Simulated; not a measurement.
## TaNO under strain — field gradients at the nuclei

The cell is an entry of the Crystallography Open Database (COD), relaxed with PBE at fixed cell and then changed (z stretched by 3 %, ions relaxed).

```xyz
12
Lattice="6.4931 -1.9454 0.0000 6.4931 1.9454 0.0000 -2.0126 0.0000 6.6097" Properties=species:S:1:pos:R:3 pbc="T T T"
Ta    7.4084    0.0000    1.4286
Ta    3.5652    0.0000    5.1811
Ta    3.6633    0.0000    1.2891
Ta    7.3103    0.0000    5.3206
N     9.5518    0.0000    0.9622
N     1.4217    0.0000    5.6475
N     5.5223    0.0000    0.8881
N     5.4512    0.0000    5.7216
O     1.3057    0.0000    1.4214
O     9.6679    0.0000    5.1883
O     3.6894    0.0000    3.2440
O     7.2842    0.0000    3.3657
```

Atom numbers follow the list; atoms alike are taken as one site, whose name carries the number of the first.

Method: Kohn–Sham DFT, PBE, plane waves and PAW, scalar-relativistic, 420 eV cutoff, Γ-centred 8×8×5 k-points, Fermi–Dirac smearing 0.02 eV.

C_Q = eQV_zz/h, which is 24.18 MHz for Q = 1 b and V_zz = 10²¹ V/m²; η = (V_xx − V_yy)/V_zz.

Ta-181: I = 7/2, Q = 3170 mb; ¹⁴N: I = 1, Q = 20.44 mb; ¹⁷O: I = 5/2, Q = -25.58 mb. Q values from Pyykkö, Mol. Phys. 116, 1328 (2018).

| site | atoms (order as listed) | first shell | V_xx, V_yy, V_zz (10²¹ V/m²) | η | C_Q (MHz) |
| --- | --- | --- | --- | --- | --- |
| Ta1 | 1, 2 | 3 O at 1.94–1.98 Å, 3 N at 1.96–2.32 Å | -6.70, -8.08, 14.79 | 0.09 | 1133 |
| Ta3 | 3, 4 | 4 N at 1.90–2.26 Å, 2 O at 1.96–2.36 Å | -3.88, -8.90, 12.78 | 0.39 | 980 |
| N5 | 5, 6 | 4 Ta at 2.06–2.26 Å | 0.068, 0.53, -0.59 | 0.77 | -0.293 |
| N7 | 7, 8 | 3 Ta at 1.90–2.32 Å | 0.60, 1.46, -2.06 | 0.42 | -1.02 |
| O9 | 9, 10 | 3 Ta at 1.98–2.36 Å | -0.052, -2.35, 2.40 | 0.96 | -1.48 |
| O11 | 11, 12 | 2 Ta at 1.94–1.96 Å, angle 176° | -0.82, -1.36, 2.18 | 0.25 | -1.35 |

At O11 V_zz points along the line of its two bonds (within 2°).

Without spin–orbit coupling the gradients at and beside Ta can be off by some per cent, at some sites by more. With these PAW files V_zz is typically within 2 to 3 % of all-electron values, but misses above 10 % occur on Ta. Where η is near 1 the sign of V_zz means little.

The relaxation (11 steps) took 64 s of wall time (4 min of CPU time) and 1.2 GiB at its peak, on 4 threads of Intel Xeon 6975P-C (Granite Rapids) (x86_64; 16 cores open to the job, memory cap 8.0 GiB, no GPU), a shared host with a load of 0.5 a core.
